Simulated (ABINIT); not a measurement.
The system is TlCl.

```
Tl Cl
1.0
     3.83400    0.00000    0.00000
     0.00000    3.83400    0.00000
     0.00000    0.00000    3.83400
Tl Cl
1 1
Direct
  0.00000 0.00000 0.00000
  0.50000 0.50000 0.50000
```

Base run:

| Item | Value |
| --- | --- |
| Program | ABINIT 10.8.3 (patched build) |
| Functional | AM05 |
| Potentials or basis | JTH PAW PBE v2.0 |
| Cutoff | 680 eV |
| k mesh | 7 × 7 × 7 |
| Occupations | fermi-dirac, width 0.05 eV |
| Spin | no spin polarisation |

Its results: pressure -0.6 GPa.

Problem. The run is repeated on the same cell with these changes: functional from AM05 to WC; spin from no spin polarisation to spin-orbit coupling, no magnetisation. What comes out?

Solution. Pressure -2.0 GPa.

Several settings changed at once, so the effect can't be laid on one alone.

Caveats: the PAW data sets were made with another functional, which shifts forces and pressure a little.

Wall times with 2 atoms in the input: AM05 band structure, 68 s; WC band structure with spin-orbit coupling, 5.1 min. They ran on one thread of Intel Xeon Platinum 8488C (Sapphire Rapids). Each time covers all that its run computed. The hosts were shared with other jobs.
